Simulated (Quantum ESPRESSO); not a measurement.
TaSe2, 6 atoms in the cell. The cell holds a slab with vacuum, 6 atoms: a = 3.437 Å, b = 3.437 Å, c = 24.605 Å, α = 90.00°, β = 90.00°, γ = 120.00°. 

* Program: Quantum ESPRESSO 7.5
* Task: work function
* Functional: PBE
* Potentials or basis: PseudoDojo 0.4.1 SR PBE standard
* Cutoff: 1170 eV
* Density cutoff: 4680 eV
* k mesh: 9 × 9 × 1
* Occupations: fermi-dirac, width 0.05 eV
* Spin: no spin polarisation
* Boundary across the vacuum: none
* Mixing mode: local-TF
* Mixing beta: 0.3
* Most SCF iterations: 150
* SCF threshold: 6e-09 Ry

Potentials or basis: PseudoDojo 0.4.1 SR PBE standard.

Launch:

```sh
$ OMP_NUM_THREADS=1 pw.x -in pw.in > pw.out
$ OMP_NUM_THREADS=1 pp.x -in pp_density.in > pp_density.out
$ OMP_NUM_THREADS=1 pp.x -in pp_potential.in > pp_potential.out
$ OMP_NUM_THREADS=1 pp.x -in pp_elf.in > pp_elf.out
```

Hardware: 1 thread of Arm Neoverse V1 (shared host).

Estimate the wall time of this run.

Wall time 7.8 min on 1 thread of Arm Neoverse V1 (shared host), peak memory 0.56 GiB. Counts: scf iterations 14, k pools 1, bands 58, k points 12, g dense 182981.
